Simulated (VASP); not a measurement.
## SrHfO3: relaxation of cell and atoms with PBE

Crystal: SrHfO3.

```
CELL_PARAMETERS angstrom
4.15651 0.00000 0.00000
0.00000 4.15651 0.00000
0.00000 0.00000 4.15651
ATOMIC_POSITIONS crystal
O 0.50000 0.00000 0.00000
O 0.00000 0.50000 0.00000
O 0.00000 0.00000 0.50000
Sr 0.50000 0.50000 0.50000
Hf 0.00000 0.00000 0.00000
```

```yaml
Program: VASP 6.6.1
Task: relaxation of cell and atoms
Functional: PBE
Potentials_or_basis: VASP PAW PBE potentials, release 64 (O, Sr_sv, Hf_pv)
Cutoff: 600 eV
k_mesh: 4 × 4 × 4
Occupations: fermi-dirac, width 0.1 eV
Spin: no spin polarisation
Dipole_correction: no
Further_INCAR_settings: ALGO = Normal; EDIFF = 1e-07; IBRION = 2; EDIFFG = -0.01; NSW = 60; ISIF = 3
```

The relaxed volume is 14.16 Å³/atom, the relaxed cell is a = 4.137 Å, b = 4.137 Å, c = 4.137 Å, α = 90.00°, β = 90.00°, γ = 90.00° and the space group after relaxing (to 0.05 Å) is Pm-3m (No. 221). The energy gained by relaxing is 1.4 meV/atom, the ionic steps are 3 and the pressure after relaxing is 0.0 GPa. The band gap on the k mesh is 3.74 eV, indirect (least direct gap 4.06 eV).

The path:
```
step  energy change (eV)  largest force (eV/Å)  pressure (GPa)  volume (Å³)
   1              0.0000                0.0000           -2.20        71.81
   2              0.0009                0.0000            2.48        69.78
   3             -0.0070                0.0000            0.00        70.81
```

Final structure:
```
O Sr Hf
1.0
     4.13721    0.00000    0.00000
     0.00000    4.13721    0.00000
     0.00000    0.00000    4.13721
O Sr Hf
3 1 1
Direct
  0.50000 0.00000 0.00000
  0.00000 0.50000 0.00000
  0.00000 0.00000 0.50000
  0.50000 0.50000 0.50000
  0.00000 0.00000 0.00000
```

Levels at points of the mesh, in eV from the valence-band top:
| k point | band 16 | band 17 | band 18 | band 19 | band 20 | band 21 | band 22 | band 23 |
| --- | --- | --- | --- | --- | --- | --- | --- | --- |
| (0.00, 0.00, 0.00) | -0.98 | -0.32 | -0.32 | -0.32 | 3.74 | 3.74 | 3.74 | 4.55 |
| (0.50, 0.00, 0.00) | -2.01 | -1.62 | -0.52 | -0.52 | 4.29 | 6.42 | 6.49 | 6.49 |
| (0.50, 0.50, 0.00) | -1.42 | -1.42 | -0.99 | -0.07 | 6.41 | 6.41 | 6.64 | 6.94 |
| (0.50, 0.50, 0.50) | -3.43 | 0.00 | 0.00 | 0.00 | 6.14 | 6.14 | 6.14 | 8.06 |

Run time: 33 s on 1 thread of Intel(R) Xeon(R) 6975P-C (Granite Rapids) (shared host), peak memory 0.23 GiB.

Caveat: spin-orbit coupling is left out, which moves the levels of the heavy elements. A k mesh can miss the band edges.
